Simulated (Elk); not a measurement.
Deep levels in Na

```xyz
1
Lattice="-1.8359 1.8359 2.7483 1.8359 -1.8359 2.7483 1.8359 1.8359 -2.7483" Properties=species:S:1:pos:R:3 pbc="T T T"
Na    0.0000    0.0000    0.0000
```

The cell is the one relaxed in the Materials Project (mp-974920), not relaxed further here; entries there can be hypothetical.

These are results of Elk 11.2.3 with local patches, DFT, PBE, all-electron APW+lo, Dirac cores, scalar-relativistic bands, not measurements.

Numerical set-up: a Γ-centred 13×13×13 k mesh, Fermi–Dirac smearing of 0.0544 eV, R·Kmax = 8 on the mean sphere radius, lmax = 10, no spin polarisation; local orbitals for empty d or f shells were added to the species files; no run of a second program bears this one out, and levels, gaps and moments can depend on Elk's basis and start.

Levels are Kohn–Sham eigenvalues in eV below the Fermi level. Cores are solved by the Dirac equation on point nuclei, without Breit or QED terms; the bands are scalar-relativistic. These are initial-state values: measured binding energies are usually larger (except deep s levels of the heaviest atoms), while splittings and shifts carry over better.

Na (sphere radius 2.20 bohr, 10.04 e inside): 1s 1029.88

Shifts from these values (positive: deeper below the Fermi level) under changes of the run:

```tsv
change	Na 1s (eV)
volume scaled by 0.94	-0.05
volume scaled by 0.98	-0.02
volume scaled by 1.01	+0.01
volume scaled by 1.04	+0.04
volume scaled by 0.96	-0.03
volume scaled by 0.99	-0.01
volume scaled by 1.02	+0.02
volume scaled by 1.06	+0.05
```

Cost: 9 timed runs behind this took 36 to 64 s of wall time each (median 60 s), on one thread of Arm Neoverse N1 or Intel Xeon 6975P-C (Granite Rapids). Launch command: `OMP_NUM_THREADS=1 elk`. The hosts were shared, so the times are rough.
